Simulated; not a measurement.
A plane-wave DFT run (scalar-relativistic PAW potentials unless the input names others): input and command.

```yaml
crystal:
  lattice:
    - [5.1511335164, -2.9711429544, 0.0]
    - [5.1511335164, 2.9711429544, 0.0]
    - [0.0, 0.0, 5.2032737326]
  atoms:
    - { symbol: In, position: [0.3254404418, 0.6745595582, 0.9799597358] }
    - { symbol: In, position: [0.6745595582, 0.3254404418, 0.4799597358] }
    - { symbol: Ga, position: [0.0074378593, 0.3336535006, 0.9886664054] }
    - { symbol: Ga, position: [0.6663464994, 0.9925621407, 0.9886664054] }
    - { symbol: Ga, position: [0.9925621407, 0.6663464994, 0.4886664054] }
    - { symbol: Ga, position: [0.3336535006, 0.0074378593, 0.4886664054] }
    - { symbol: "N", position: [0.0264271681, 0.3338644176, 0.3651195812] }
    - { symbol: "N", position: [0.6661355824, 0.9735728319, 0.3651195812] }
    - { symbol: "N", position: [0.9735728319, 0.6661355824, 0.8651195812] }
    - { symbol: "N", position: [0.3338644176, 0.0264271681, 0.8651195812] }
    - { symbol: "N", position: [0.3074461264, 0.6925538736, 0.4004692912] }
    - { symbol: "N", position: [0.6925538736, 0.3074461264, 0.9004692912] }
kpoints:
  mp_grid: { grid: [3, 3, 3] }
hamiltonian:
  xc: pbesol
scf:
  occupations: { method: gaussian, width: 0.02 }
  algorithm: density_mixing
output:
  forces: true
  eigenvalues: true
  stress: true
```

```bash
dft run input.yaml --threads 2 --pin off --max-ram 5120MiB --backend cpu --events-out ev --progress --plain --runs-dir out
```

Abridged log:
```
Basis set: ecut = 420 eV, 3105 PW (Γ), exchange–correlation on 80×80×72 points (8 copies of the dense FFT grid, shifted against one another)
Bands: 66, of which v1, the nominal top of the filled ones, is band 54 counted from 1 (53 counted from 0)
Symmetry: 4 space group operations
k-points: 8 of 27 (time reversal used)
SCF iter   1: F=—  HF=-28298.564269 eV  |F-HF|=—  |Δ(HF+E_count)|=         —  Δρ=1.28e-2  dr2=2.62e-1  ethr=1.77e-3  ⟨swp⟩=6.2  Hψ=1904  notcnv=0  defer=2
SCF iter   2: F=—  HF=-28298.493030 eV  |F-HF|=—  |Δ(HF+E_count)|=   7.12e-2  Δρ=2.01e-3  dr2=4.70e-3  ethr=2.43e-4  ⟨swp⟩=2.2  Hψ=776  notcnv=0  defer=42
SCF iter   3: F=—  HF=-28298.492193 eV  |F-HF|=—  |Δ(HF+E_count)|=   8.37e-4  Δρ=9.26e-4  dr2=1.09e-3  ethr=4.35e-6  ⟨swp⟩=2.9  Hψ=1005  notcnv=0  defer=18
automatic band count: iteration 3 solves 63 bands in place of 66: the levels show a gap, and the empty bands left out lie too high to hold charge; the band table lists the bands solved (type scf.n_extra_bands for more)
SCF iter   4: F=—  HF=-28298.492144 eV  |F-HF|=—  |Δ(HF+E_count)|=   4.85e-5  Δρ=3.50e-4  dr2=2.11e-4  ethr=1.01e-6  ⟨swp⟩=2.9  Hψ=888  notcnv=0  defer=18
SCF iter   5: F=—  HF=-28298.492118 eV  |F-HF|=—  |Δ(HF+E_count)|=   2.60e-5  Δρ=1.37e-4  dr2=2.91e-5  ethr=1.95e-7  ⟨swp⟩=2.0  Hψ=868  notcnv=0  defer=18
SCF iter   6: F=—  HF=-28298.492164 eV  |F-HF|=—  |Δ(HF+E_count)|=   4.54e-5  Δρ=4.62e-5  dr2=2.92e-6  ethr=2.70e-8  ⟨swp⟩=2.0  Hψ=604  notcnv=0  defer=18
SCF iter   7: F=—  HF=-28298.492166 eV  |F-HF|=—  |Δ(HF+E_count)|=   2.19e-6  Δρ=2.06e-5  dr2=6.48e-7  ethr=2.70e-9  ⟨swp⟩=2.0  Hψ=918  notcnv=0  defer=18
SCF iter   8: F=-28298.492166 eV  HF=-28298.492166 eV  |F-HF|=4.36e-8  |Δ(HF+E_count)|=   3.08e-7  Δρ=5.22e-6  dr2=3.59e-8  ethr=9.26e-11  ⟨swp⟩=7.6  Hψ=2413  notcnv=0
SCF 1 converged in 8 iterations: F = -28298.492166 eV  dr2 = 3.59e-8
SCF converged after 8 iterations
Free energy (F): -28298.492166 eV
Harris-Foulkes:  -28298.492166 eV  (|F-HF|=4.36e-8)
Internal energy: -28298.492166 eV  (E = F + TS)
E sigma→0 (E₀):  -28298.492166 eV
Fermi energy:    9.311453 eV
--- Forces (eV/Å), atoms counted from 1 ---
  atom   1  In     0.00000000     0.00001862    -0.00022296
  atom   2  In     0.00000000    -0.00001862    -0.00022296
  atom   3  Ga    -0.00040673     0.00027721     0.00253591
  atom   4  Ga     0.00040673     0.00027721     0.00253591
  atom   5  Ga     0.00040673    -0.00027721     0.00253591
  atom   6  Ga    -0.00040673    -0.00027721     0.00253591
  atom   7  N      0.00194546    -0.00067188    -0.00390163
  atom   8  N     -0.00194546    -0.00067188    -0.00390163
  atom   9  N     -0.00194546     0.00067188    -0.00390163
  atom  10  N      0.00194546     0.00067188    -0.00390163
  atom  11  N      0.00000000     0.00196850     0.00292706
  atom  12  N      0.00000000    -0.00196850     0.00292706
--- Stress (GPa, compression-positive) ---
      -12.312780       0.000000       0.000000
        0.000000     -12.322895       0.000000
        0.000000       0.000000      -0.079632
  P = ⅓ Tr σ = -8.2384 GPa (-82.384 kbar)
```

Apart from outputs, empty bands and the relaxation, which only the reference makes, the input differs from a reference run on usual settings in scf.algorithm: not typed → "density_mixing"; kpoints.mp_grid.grid: [6, 6, 6] → [3, 3, 3]; basis.ecutwfc: 420 → not typed. The reference, at the same geometry, ended its own course with pressure -8.15 GPa, largest force 0.001 eV/Å, gap on the mesh 0.64 eV. This run converged in 8 SCF iterations with an energy at zero smearing 2.53 meV/atom above the reference's, pressure -8.24 GPa, largest force 0.004 eV/Å, gap on the mesh 0.64 eV. Its k mesh is looser than usual, and the result moved.

It took 11 s on 2 threads of Arm Neoverse N1 (shared host), peak memory 0.44 GiB.